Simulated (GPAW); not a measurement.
# ZrS2 (P-3m1) in GPAW: settings compared

The runs below take ZrS2 through band structure, with PBEsol, PBEsol+U.

Program: GPAW 26.7.0. These are calculated values, not measurements. Logs are shortened: lines on timing, memory, paths and dates and some standing lists are left out, and cuts for length are marked. The log counts tension as positive stress, the text compression.

**The experiment to reproduce.**

From “Stress-Tuned Optical Transitions in Layered 1T-MX2 (M= Hf, Zr, Sn; X= S, Se) Crystals”, 2022, arxiv:2210.12074, for a bulk crystal of ZrS2: band gap 1.68 eV (indirect).

The runs below are set against these values where they give the same quantity.

## Step 1: The structure

Symmetry: P-3m1, No. 164, trigonal system. The conventional cell has a = 3.691 Å, b = 3.691 Å, c = 6.041 Å, α = 90.00°, β = 90.00°, γ = 120.00°. Around Zr (site symmetry -3m) lie 6 S at 2.57 Å. Around S (site symmetry 3m) lie 3 Zr at 2.57 Å.

The cell is a database's computed one.

## Step 2: Band structure, PBEsol

Input file run.py:

```python
from ase import Atoms
from ase.dft.bandgap import bandgap
from ase.io import write
from ase.units import GPa
from gpaw import GPAW, PW, setup_paths

setup_paths.insert(0, '.')

atoms = Atoms(['Zr', 'S', 'S'],
              cell=[[3.6913825498, 0.0, 0.0],
                    [-1.8456912749, 3.1968310632, 0.0],
                    [0.0, 0.0, 6.04107701]],
              scaled_positions=[[0.0, 0.0, 0.0],
                                [0.3333333333, 0.6666666667, 0.23790997],
                                [0.6666666667, 0.3333333333, 0.76209003]],
              pbc=True)

calc = GPAW(mode=PW(600),
            xc='PBEsol',
            kpts={'size': (8, 8, 5), 'gamma': True},
            occupations={'name': 'fermi-dirac', 'width': 0.05},
            nbands=24,
            convergence={'density': 1e-05, 'energy': 1e-05},
            maxiter=150,
            txt='gpaw.txt')
atoms.calc = calc
energy = atoms.get_potential_energy()
forces = atoms.get_forces()
stress = atoms.get_stress()
calc.write('gs.gpw')
write('result.traj', atoms)
print(f'Energy: {energy:.6f} eV')
print('Forces (eV/A):')
print(forces.round(4))
print('Stress (GPa):', (stress / GPa).round(3))
print('Fermi level:', round(calc.get_fermi_level(), 4), 'eV')
print(f'Gap: {bandgap(calc)[0]:.4f} eV, direct: {bandgap(calc, direct=True)[0]:.4f} eV')

path = atoms.cell.bandpath('GMKGALHA,LM,KH', npoints=80, eps=1e-4)
bs_calc = calc.fixed_density(kpts=path, symmetry='off', nbands=39,
                             convergence={'bands': 'CBM+6.0', 'eigenstates': 1e-6}, txt='bands.txt')
bs = bs_calc.band_structure()
bs.write('bs.json')
print(f'Gap on the path: {bandgap(bs_calc)[0]:.4f} eV')
```

Potentials or basis: PAW data sets generated in the run's folder for this functional, pw.

On the command line:

```sh
$ gpaw-setup -f PBEsol S Zr
$ OMP_NUM_THREADS=1 python run.py
```

gpaw.txt:

```text
__  _  _
 | _ |_)|_||  |
 |__||  | ||/\| - 26.7.0

Input parameters:
  mode=PW(ecut=600.0),
  convergence={'density': 1e-05, 'energy': 1e-05},
  kpts=MonkhorstPack(size=(8, 8, 5), gamma=True),
  maxiter=150,
  nbands=24,
  occupations=Occupations(name='fermi-dirac', width=0.05),
  xc=XC(name='PBEsol')

Diagonalizing LCAO Hamiltonian
Converting LCAO to pw mode

            S

        S

       Zr

Atoms  # Å, Bohr magnetons
|   | symbol |         x |        y |        z |    initial magnetic moments |
|---|--------|-----------|----------|----------|-----------------------------|
| 0 |     Zr |  0.000000 | 0.000000 | 0.000000 | ( 0.0000,  0.0000,  0.0000) |
| 1 |      S | -0.000000 | 2.131221 | 1.437232 | ( 0.0000,  0.0000,  0.0000) |
| 2 |      S |  1.845691 | 1.065610 | 4.603845 | ( 0.0000,  0.0000,  0.0000) |

Unit cell  # Å
| periodic |         x |        y |        z |  lengths |     angles |
|----------|-----------|----------|----------|----------|------------|
|      yes |  3.691383 | 0.000000 | 0.000000 | 3.691383 |  90.000000 |
|      yes | -1.845691 | 3.196831 | 0.000000 | 3.691383 |  90.000000 |
|      yes |  0.000000 | 0.000000 | 6.041077 | 6.041077 | 120.000000 |

Number of symmetries: 12
Symmetry operations  # r_c * U_cc + t_c -> r_c
|    | kind |            matrix            |
|----|------|------------------------------|
|  0 |  σ   |  1, 1, 0,  0,-1, 0,  0, 0, 1 |
|  1 |  S6  |  1, 1, 0, -1, 0, 0,  0, 0,-1 |
|  2 |  E   |  1, 0, 0,  0, 1, 0,  0, 0, 1 |
|  3 |  C2  |  1, 0, 0, -1,-1, 0,  0, 0,-1 |
|  4 |  C2  |  0, 1, 0,  1, 0, 0,  0, 0,-1 |
|  5 |  C3  |  0, 1, 0, -1,-1, 0,  0, 0, 1 |
|  6 |  S6  |  0,-1, 0,  1, 1, 0,  0, 0,-1 |
|  7 |  σ   |  0,-1, 0, -1, 0, 0,  0, 0, 1 |
|  8 |  σ   | -1, 0, 0,  1, 1, 0,  0, 0, 1 |
|  9 |  i   | -1, 0, 0,  0,-1, 0,  0, 0,-1 |
| 10 |  C3  | -1,-1, 0,  1, 0, 0,  0, 0, 1 |
| 11 |  C2  | -1,-1, 0,  0, 1, 0,  0, 0,-1 |

BZ-sampling:
  Number of BZ points: 320
  Number of IBZ points: 40

  Monkhorst-Pack size: [8, 8, 5]
  Monkhorst-Pack shift: [0.0625, 0.0625, 0.0]

K-points  # in reciprocal-cell coordinates
|     |                                coordinates |     weight |
|-----|--------------------------------------------|------------|
|   0 | (  0.00000000,   0.00000000,   0.00000000) | 0.00312500 |
|   1 | (  0.00000000,   0.00000000,   0.20000000) | 0.00625000 |
|   2 | (  0.00000000,   0.00000000,   0.40000000) | 0.00625000 |
|   3 | (  0.12500000,   0.00000000,  -0.40000000) | 0.01875000 |
|   4 | (  0.12500000,   0.00000000,  -0.20000000) | 0.01875000 |
|   5 | (  0.12500000,   0.00000000,   0.00000000) | 0.01875000 |
|   6 | (  0.12500000,   0.00000000,   0.20000000) | 0.01875000 |
|   7 | (  0.12500000,   0.00000000,   0.40000000) | 0.01875000 |
|   8 | (  0.25000000,  -0.12500000,   0.00000000) | 0.01875000 |
|   9 | (  0.25000000,  -0.12500000,   0.20000000) | 0.03750000 |
| ... |                                            |            |
|  39 | (  0.50000000,   0.50000000,   0.40000000) | 0.01875000 |

Plane wave coefficients: 2430
Cutoff: 600.0 eV

Spin-components: 1 (collinear spins)
Bands:           24
Projectors:      16
Spin-degeneracy: 2
Datatype:        complex128

Parallelization:
  kpt:    1
  domain: 1
  band:   1

Density:
  Valence electrons: 24.0
  Components: 1
  Grid points: [21 21 35]
  Charge: 0.0  # |e|

Potential:
  Grid points: [21 21 35]

species:
  Zr:
    name:    Zirconium
    Z:       40.0
    valence: 12
    core:    28
    charge:  0.0  # [|e|]
    compensation charges:
      type: gauss
      rc: 0.40  # [Å]
      lmax: 2
    cutoffs:
      filter: 2.39  # [Å]
      core: 1.59  # [Å]
    projectors
    | kind |    occ | energy [eV] | rcut [Å] |
    |------|--------|-------------|----------|
    |   4s |  2.000 |     -54.429 |    1.323 |
    |   5s |  2.000 |      -4.463 |    1.323 |
    |   4p |  6.000 |     -32.434 |    1.334 |
    |   5p |  0.000 |      -1.454 |    1.334 |
    |   4d |  2.000 |      -3.613 |    1.244 |
    |    d |        |      23.598 |    1.244 |

    Using partial waves for Zr as LCAO basis

  S:
    name:    Sulfur
    Z:       16.0
    valence: 6
    core:    10
    charge:  0.0  # [|e|]
    compensation charges:
      type: gauss
      rc: 0.24  # [Å]
      lmax: 2
    cutoffs:
      filter: 1.77  # [Å]
      core: 1.66  # [Å]
    projectors
    | kind |    occ | energy [eV] | rcut [Å] |
    |------|--------|-------------|----------|
    |   3s |  2.000 |     -17.192 |    0.974 |
    |   3p |  4.000 |      -6.978 |    0.979 |
    |    s |        |      10.020 |    0.974 |
    |    p |        |      20.234 |    0.979 |
    |    d |        |       0.000 |    0.900 |

    Using partial waves for S as LCAO basis

Reference energy: -119518.249540  # eV

eigensolver:
  PPCG
  Converge bands: occupied
  niter=2

density mixing:
  MSR1-Mixer
  Pratt-step length: 0.05
  Maximum mixing coefficient: 0.75
  Old densities: 10
  SVD Regularization: 0.005
  Good broyden scale: 1.0
  Trust region scale: 1.0
  Backstep threshold: 4.0
  History deletion threshold: 6.0
  Fourier metric: weight=20.0, sigma=0.015

occupation numbers:
  Fermi-Dirac:
    width: 0.0500  # eV

poisson solver:
  ecut: 4800.0  # eV

xc functional:
  name: PBEsol with 2 nearest neighbor stencil

convergence criteria:
- Maximum integral of absolute [dens]ity change: 1e-05 electrons / valence electron
- Maximum [total energy] change in last 3 cyles: 1e-05 eV / valence electron
- Maximum integral of absolute [eigenst]ate change: 4e-08 eV^2 / valence electron
maximum number of iterations: 150

SCF iterations
|iter     | |      energy | eigst |  dens |
|---------|-|-------------|-------|-------|
|iter:   1| |  -22.127874 | +0.19 |       |
|iter:   2| |  -21.970547 | -1.47 | -1.04 |
|iter:   3| |  -21.425706 | -1.17 | -1.09 |
|iter:   4| |  -21.408591 | -2.18 | -1.57 |
|iter:   5| |  -21.399670 | -2.88 | -1.81 |
|iter:   6| |  -21.397866 | -3.54 | -2.05 |
|iter:   7| |  -21.397868 | -5.09 | -3.31 |
|iter:   8| |  -21.397870c| -6.42 | -3.74 |
|iter:   9| |  -21.397870c| -7.90c| -4.62 |
|iter:  10| |  -21.397870c| -8.67c| -5.36c|

Converged in 10 steps
Energy contributions relative to reference atoms: (reference = -119518.249540)

Energy contributions:
  Kinetic:          13.635625
  Coulomb:         -17.960184
  Zero:              0.482521
  External:          0.000000
  Xc:              -17.555830
  Entropy:          -0.000003
  Spinorbit:         0.000000
  ----------------------------
  Free energy:     -21.397871
  Extrapolated:    -21.397870

dipole moment: (-6.748447, -11.688653, -22.088139)  # |e|*Ang

Fermi level: 4.963
Eigenvalues  # (at kpt = [0.000, 0.000, 0.000])
| band index |      eig [eV] | occ [0-2] |
|------------|---------------|-----------|
|          0 |       -44.413 |     2.000 |
|        ... |               |           |
|          4 |        -8.104 |     2.000 |
|          5 |        -6.689 |     2.000 |
|          6 |         0.221 |     2.000 |
|          7 |         1.700 |     2.000 |
|          8 |         1.700 |     2.000 |
|          9 |         4.391 |     2.000 |
[... 8 lines left out ...]
|         18 |        10.219 |     0.000 |
|         19 |        13.941 |     0.000 |
|        ... |               |           |
|         23 |        18.290 |     0.000 |

Gap: 0.981 eV
Transition (v -> c):
  (s=0, k=5, n=11, [0.12, 0.00, 0.00]) -> (s=0, k=39, n=12, [0.50, 0.50, 0.40])
Direct/indirect transitions are different
Direct gap: 1.579 eV
Transition at: (s=0, k=0, n=11, [0.00, 0.00, 0.00])

Forces  # eV/Ang
|        x |        y |        z |
|----------|----------|----------|
|  0.00000 |  0.00000 |  0.00000 |  # Zr   0
| -0.00000 |  0.00000 | -0.17340 |  # S    1
| -0.00000 | -0.00000 |  0.17340 |  # S    2

Stress tensor  # eV/Ang^3
|        x |        y |        z |
|----------|----------|----------|
| 0.021222 | 0.000000 | 0.000000 |
| 0.000000 | 0.021222 | 0.000000 |
| 0.000000 | 0.000000 | 0.009814 |

# Writing to gs.gpw (mode='')
```

stdout:

```text
Energy: -21.397870 eV
Forces (eV/A):
[[ 0.      0.      0.    ]
 [-0.      0.     -0.1734]
 [-0.     -0.      0.1734]]
Stress (GPa): [3.4   3.4   1.572 0.    0.    0.   ]
Fermi level: 4.9632 eV
Gap: 0.9814 eV, direct: 1.5786 eV
Gap on the path: 0.9578 eV
```

Wall time 91 s (1 thread of Arm Neoverse V2, shared host); peak memory 0.39 GiB.

Results:

| Quantity | Value |
| --- | --- |
| Free energy | -21.3979 eV |
| Pressure | -2.8 GPa |
| Largest force | 0.173 eV/Å |
| Band gap on the k mesh | 0.98 eV, indirect (least direct gap 1.58 eV) |
| Band gap along the path | 0.96 eV, indirect (least direct gap 1.58 eV) |

Forces in eV/Å, atoms in the order of the input:
```
Zr   0.000  0.000  0.000
S    0.000  0.000 -0.173
S    0.000  0.000  0.173
```

Stress tensor (GPa, compression positive):
```
-3.40  0.00  0.00
 0.00 -3.40  0.00
 0.00  0.00 -1.57
```

Levels at the corners of the path, in eV from the valence-band top:
```csv
point,band 9,band 10,band 11,band 12,band 13,band 14,band 15,band 16
Γ,-2.78,-0.08,-0.08,-0.05,1.53,1.53,2.37,4.99
M,-2.45,-2.37,-1.68,-1.18,1.13,3.20,3.45,5.68
K,-3.30,-1.99,-1.99,-1.43,2.13,3.14,3.14,4.96
Γ,-2.78,-0.08,-0.08,-0.05,1.53,1.53,2.37,4.99
A,-2.75,-1.62,-0.18,-0.18,1.50,1.50,2.68,5.29
L,-2.56,-2.22,-0.98,-0.80,0.96,3.19,3.45,5.28
H,-3.08,-1.88,-1.75,-1.75,2.23,2.88,2.88,5.49
A,-2.75,-1.62,-0.18,-0.18,1.50,1.50,2.68,5.29
L,-2.56,-2.22,-0.98,-0.80,0.96,3.19,3.45,5.28
M,-2.45,-2.37,-1.68,-1.18,1.13,3.20,3.45,5.68
K,-3.30,-1.99,-1.99,-1.43,2.13,3.14,3.14,4.96
H,-3.08,-1.88,-1.75,-1.75,2.23,2.88,2.88,5.49
```

Caveat: this functional lacks dispersion, which binds the layers, so the pressure and a relaxed spacing across them are unreliable.

[end of part 1 of 2]
